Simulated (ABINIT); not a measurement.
# Li2O (Fm-3m) in ABINIT: convergence with pawecutdg

Aim: find how far pawecutdg must go before the results for Li2O settle, at PBE. This setting moves, with any that are tied to it; all else stays.

Everything below comes from runs of ABINIT 10.8.3 (patched build). Logs are shortened: lines on timing, memory, paths and dates and some standing lists are left out, and cuts for length are marked. The log counts tension as positive stress, the text compression.

**1. The structure**

It takes space group Fm-3m (No. 225, cubic). Conventional cell: a = 4.654 Å, b = 4.654 Å, c = 4.654 Å, α = 90.00°, β = 90.00°, γ = 90.00°. O (site symmetry m-3m) is surrounded by 8 Li at 2.02 Å. Li (site symmetry -43m) is surrounded by 4 O at 2.02 Å.

The cell comes from a database or a generator and needn't be the stable form of this composition.

**2. With pawecutdg 23 Ha**

run.abi reads:

```
# Pseudopotentials
pp_dirpath "./"
pseudos "O.GGA_PBE-JTH.xml, Li.GGA_PBE-JTH.xml"

# Structure
acell 6.2184632232 6.2184632232 6.2184632232
rprim
     0.0000000000     0.7071067812     0.7071067812
     0.7071067812     0.0000000000     0.7071067812
     0.7071067812     0.7071067812     0.0000000000
ntypat 2
znucl 8 3
natom 3
typat 1 2 2
xred
     0.0000000000     0.0000000000     0.0000000000
     0.2500000000     0.2500000000     0.2500000000
     0.7500000000     0.7500000000     0.7500000000

# Plane-wave basis
ecut 23.0
pawecutdg 23.0
pawxcdev 0

# k points
kptopt 1
ngkpt 10 10 10
nshiftk 1
shiftk 0.0 0.0 0.0

# Exchange and correlation
ixc 11

# Bands and occupations
nband 10
occopt 4
tsmear 0.05 eV

# SCF cycle
nstep 100
tolvrs 1.0e-9

# Output
iomode 3
prtwf 0
prtden 0
prteig 0
prtebands 0
```

Potentials or basis: JTH PAW PBE v2.0.

On the command line:

```bash
$ abinit run.abi > log 2>&1
```

Run time: 17 s. Hardware: 1 thread of Arm Neoverse V1, shared host; peak memory 0.09 GiB.

The run converged. Its results:

```yaml
Free_energy: -852.1983 eV
Pressure: -1.6 GPa
Band_gap_on_the_k_mesh: 4.93 eV, indirect (least direct gap 5.08 eV)
Valence_electrons_inside_the_program's_atomic_spheres: O 4.53; Li 2.13
```

**3. With pawecutdg 27.6**

Changes to run.abi since step 2:

```diff
@@ -21,3 +21,3 @@
 ecut 23.0
-pawecutdg 23.0
+pawecutdg 27.6
 pawxcdev 0
```

Potentials or basis: JTH PAW PBE v2.0.

On the command line:

```bash
$ abinit run.abi > log 2>&1
```

Wall time 17 s (1 thread of Arm Neoverse V1, shared host); peak memory 0.09 GiB.

The run converged. Its results:

* Free energy: -852.1982 eV
* Pressure: -1.7 GPa
* Band gap on the k mesh: 4.93 eV, indirect (least direct gap 5.08 eV)
* Valence electrons inside the program's atomic spheres: O 4.53; Li 2.13

**4. With pawecutdg 34.5**

Changes to run.abi since step 3:

```diff
@@ -21,3 +21,3 @@
 ecut 23.0
-pawecutdg 27.6
+pawecutdg 34.5
 pawxcdev 0
```

On the command line:

```bash
$ abinit run.abi > log 2>&1
```

Wall time 17 s (1 thread of Arm Neoverse V1, shared host); peak memory 0.09 GiB.

Results (log left out):

| Property | Result |
| --- | --- |
| Free energy | -852.1977 eV |
| Pressure | -1.7 GPa |
| Band gap on the k mesh | 4.93 eV, indirect (least direct gap 5.08 eV) |
| Valence electrons inside the program's atomic spheres | O 4.58; Li 2.13 |

**5. With pawecutdg 41.4**

Changes to run.abi since step 4:

```diff
@@ -21,3 +21,3 @@
 ecut 23.0
-pawecutdg 34.5
+pawecutdg 41.4
 pawxcdev 0
```

On the command line:

```bash
$ abinit run.abi > log 2>&1
```

It took 17 s on 1 thread of Arm Neoverse V1, shared host; peak memory 0.1 GiB.

It converged, with:

```
Free energy                                           : -852.1978 eV
Pressure                                              : -1.7 GPa
Band gap on the k mesh                                : 4.93 eV, indirect (least direct gap 5.08 eV)
Valence electrons inside the program's atomic spheres : O 4.53; Li 2.13
```

**6. With pawecutdg 50.6**

Changes to run.abi since step 5:

```diff
@@ -21,3 +21,3 @@
 ecut 23.0
-pawecutdg 41.4
+pawecutdg 50.6
 pawxcdev 0
```

Potentials or basis: JTH PAW PBE v2.0.

On the command line:

```bash
$ abinit run.abi > log 2>&1
```

Wall time 17 s (1 thread of Arm Neoverse V1, shared host); peak memory 0.1 GiB.

Results (log left out):

| Property | Result |
| --- | --- |
| Free energy | -852.1978 eV |
| Pressure | -1.7 GPa |
| Band gap on the k mesh | 4.93 eV, indirect (least direct gap 5.08 eV) |
| Valence electrons inside the program's atomic spheres | O 4.53; Li 2.13 |

**7. With pawecutdg 62.1**

Changes to run.abi since step 6:

```diff
@@ -21,3 +21,3 @@
 ecut 23.0
-pawecutdg 50.6
+pawecutdg 62.1
 pawxcdev 0
```

On the command line:

```bash
$ abinit run.abi > log 2>&1
```

It took 17 s on 1 thread of Arm Neoverse V1, shared host; peak memory 0.1 GiB.

The run converged. Its results:

```
Free energy                                           : -852.1978 eV
Pressure                                              : -1.7 GPa
Band gap on the k mesh                                : 4.93 eV, indirect (least direct gap 5.08 eV)
Valence electrons inside the program's atomic spheres : O 4.57; Li 2.13
```

**8. With pawecutdg 75.9**

Changes to run.abi since step 7:

```diff
@@ -21,3 +21,3 @@
 ecut 23.0
-pawecutdg 62.1
+pawecutdg 75.9
 pawxcdev 0
```

Potentials or basis: JTH PAW PBE v2.0.

On the command line:

```bash
$ abinit run.abi > log 2>&1
```

run.abo:

```text
.Version 10.8.3 of ABINIT
 Symmetries : space group Fm -3 m (#225); Bravais cF (face-center cubic)
================================================================================
 Values of the parameters that define the memory need of the present run
     intxc =       0    ionmov =       0      iscf =      17    lmnmax =       9
     lnmax =       5     mgfft =      30  mpssoang =       2    mqgrid =    3001
     natom =       3  nloc_mem =       2    nspden =       1   nspinor =       1
    nsppol =       1      nsym =      48    n1xccc =       1    ntypat =       2
    occopt =       4   xclevel =       2
       mpw =         914          nfft =       27000          nkpt =          47
 PAW method is used; the additional fine FFT grid is defined by:
   mgfftf=        50    nfftf =    125000
================================================================================
================================================================================

--------------------------------------------------------------------------------
------------- Echo of variables that govern the present computation ------------
--------------------------------------------------------------------------------
 -outvars: echo values of preprocessed input variables --------
            acell      6.2184632232E+00  6.2184632232E+00  6.2184632232E+00 Bohr
              amu      1.59994000E+01  6.94100000E+00
             ecut      2.30000000E+01 Hartree
              ixc          11
         kptrlatt       10    0    0      0   10    0      0    0   10
          kptrlen      6.21846322E+01
            natom           3
            nband          10
            ngfft          30      30      30
          ngfftdg          50      50      50
             nkpt          47
            nstep         100
             nsym          48
           ntypat           2
           occopt           4
        pawecutdg      7.59000000E+01 Hartree
         pawxcdev           0
           prtden           0
        prtebands           0
           prteig           0
            prtwf           0
            rprim      0.0000000000E+00  7.0710678120E-01  7.0710678120E-01
                       7.0710678120E-01  0.0000000000E+00  7.0710678120E-01
                       7.0710678120E-01  7.0710678120E-01  0.0000000000E+00
          spgroup         225
           tolvrs      1.00000000E-09
           tsmear      1.83746611E-03 Hartree
            typat      1  2  2
           useylm           1
           xangst      0.0000000000E+00  0.0000000000E+00  0.0000000000E+00
                       1.1634271902E+00  1.1634271902E+00  1.1634271902E+00
                       3.4902815706E+00  3.4902815706E+00  3.4902815706E+00
            xcart      0.0000000000E+00  0.0000000000E+00  0.0000000000E+00
                       2.1985587569E+00  2.1985587569E+00  2.1985587569E+00
                       6.5956762707E+00  6.5956762707E+00  6.5956762707E+00
             xred      0.0000000000E+00  0.0000000000E+00  0.0000000000E+00
                       2.5000000000E-01  2.5000000000E-01  2.5000000000E-01
                       7.5000000000E-01  7.5000000000E-01  7.5000000000E-01
            znucl        8.00000    3.00000

================================================================================

[... 141 lines left out ...]
    2      1.16342719018483     1.16342719018483     1.16342719018483
    3      3.49028157055450     3.49028157055450     3.49028157055450

 cartesian forces (hartree/bohr) at end:
    1     -0.00000000000000     0.00000000000000    -0.00000000000000
    2     -0.00000000000000    -0.00000000000000     0.00000000000000
    3      0.00000000000000     0.00000000000000    -0.00000000000000
 frms,max,avg= 5.4504425E-31 9.9668944E-31   0.000E+00  0.000E+00  0.000E+00 h/b

 cartesian forces (eV/Angstrom) at end:
    1     -0.00000000000000     0.00000000000000    -0.00000000000000
    2     -0.00000000000000    -0.00000000000000     0.00000000000000
    3      0.00000000000000     0.00000000000000    -0.00000000000000
 frms,max,avg= 2.8027302E-29 5.1251832E-29   0.000E+00  0.000E+00  0.000E+00 e/A
 length scales=  6.218463223200  6.218463223200  6.218463223200 bohr
              =  3.290669022323  3.290669022323  3.290669022323 angstroms
 Fermi (or HOMO) energy (hartree) =   0.00738   Average Vxc (hartree)=  -0.34286
 Eigenvalues (hartree) for nkpt=  47  k points:
 kpt#   1, nband= 10, wtk=  0.00100, kpt=  0.0000  0.0000  0.0000 (reduced coord)
  -1.57315   -1.56177   -0.55952    0.00727    0.00727    0.00727    0.19401    0.44007
   0.44007    0.44007
      occupation numbers for kpt#   1
   2.00000    2.00000    2.00000    0.95109    0.95109    0.95109    0.00000    0.00000
   0.00000    0.00000
 prteigrs : prtvol=0 or 1, do not print more k-points.

--- !EnergyTerms
iteration_state     : {dtset: 1, }
comment             : Components of total free energy in Hartree
kinetic             :  1.08478984880893E+01
hartree             :  7.09945323628390E+00
xc                  : -4.31870157590663E+00
Ewald energy        : -1.84744399458297E+01
psp_core            :  1.13188205378110E+00
local_psp           : -2.04914587590877E+01
PAW spherical_terms : -7.11233270853513E+00
internal            : -3.13176992112049E+01
'-kT*entropy'       :  1.00827350354892E-05
total_energy        : -3.13176891284698E+01
total_energy_eV     : -8.52197735206353E+02
...

--- !EnergyTermsDC
iteration_state     : {dtset: 1, }
comment             : '"Double-counting" decomposition of free energy'
band_energy         : -7.59297562353687E+00
Ewald energy        : -1.84744399458297E+01
psp_core            :  1.13188205378110E+00
xc_dc               : -5.82436751572415E+00
PAW spherical_terms : -5.57800817940042E-01
internal            : -3.13177018492497E+01
'-kT*entropy'       :  1.00827350354892E-05
total_energy_dc     : -3.13176917665146E+01
total_energy_dc_eV  : -8.52197806991209E+02
...

--- !EnergyTermsWithPAWCore
iteration_state     : {dtset: 1, }
comment             : 'Components of total free energy, including PAW core contributions'
Total energy        : -9.04297939765505E+01
Total energy DC     : -9.04297966145953E+01
Total energy (eV)   : -2.46072005204040E+03
Total energy DC (eV): -2.46072012382526E+03
...

 Cartesian components of stress tensor (hartree/bohr^3)
  sigma(1 1)=  5.69677092E-05  sigma(3 2)=  0.00000000E+00
  sigma(2 2)=  5.69677092E-05  sigma(3 1)=  0.00000000E+00
  sigma(3 3)=  5.69677092E-05  sigma(2 1)=  0.00000000E+00

-Cartesian components of stress tensor (GPa)         [Pressure= -1.6760E+00 GPa]
- sigma(1 1)=  1.67604787E+00  sigma(3 2)=  0.00000000E+00
- sigma(2 2)=  1.67604787E+00  sigma(3 1)=  0.00000000E+00
- sigma(3 3)=  1.67604787E+00  sigma(2 1)=  0.00000000E+00

== END DATASET(S) ==============================================================
================================================================================

 -outvars: echo values of variables after computation  --------
            acell      6.2184632232E+00  6.2184632232E+00  6.2184632232E+00 Bohr
           etotal     -3.1317691767E+01
            fcart     -1.2956962697E-31  1.8438754607E-31 -1.8438754607E-31
                      -1.1461928539E-31 -9.9668943821E-31  7.4253363147E-31
                       2.4418891236E-31  8.1230189215E-31 -5.5814608540E-31
            rprim      0.0000000000E+00  7.0710678120E-01  7.0710678120E-01
                       7.0710678120E-01  0.0000000000E+00  7.0710678120E-01
                       7.0710678120E-01  7.0710678120E-01  0.0000000000E+00
           strten      5.6967709160E-05  5.6967709160E-05  5.6967709160E-05
                       0.0000000000E+00  0.0000000000E+00  0.0000000000E+00
           xangst      0.0000000000E+00  0.0000000000E+00  0.0000000000E+00
                       1.1634271902E+00  1.1634271902E+00  1.1634271902E+00
                       3.4902815706E+00  3.4902815706E+00  3.4902815706E+00
             xred      0.0000000000E+00  0.0000000000E+00  0.0000000000E+00
                       2.5000000000E-01  2.5000000000E-01  2.5000000000E-01
                       7.5000000000E-01  7.5000000000E-01  7.5000000000E-01
 Calculation completed.
```

Run time: 18 s. Hardware: 1 thread of Arm Neoverse V1, shared host; peak memory 0.11 GiB.

Results:

* Free energy: -852.1978 eV
* Pressure: -1.7 GPa
* Band gap on the k mesh: 4.93 eV, indirect (least direct gap 5.08 eV)
* Valence electrons inside the program's atomic spheres: O 4.54; Li 2.13

**9. The series at a glance**

```
pawecutdg  energy less the tightest run (meV/atom)  SCF cycles  CPU time (s)  peak memory (GiB)
    23 Ha                                    -0.18          11            17               0.09
     27.6                                    -0.14          11            17               0.09
     34.5                                     0.04          11            17               0.09
     41.4                                     0.01          11            17                0.1
     50.6                                     0.01          11            17                0.1
     62.1                                    -0.01          11            17                0.1
     75.9                                     0.00          11            18               0.11
```

Against the tightest run, the energy stays within 1 meV/atom from 23 Ha on. The tightest run that finished is the yardstick and may itself not be fully converged.
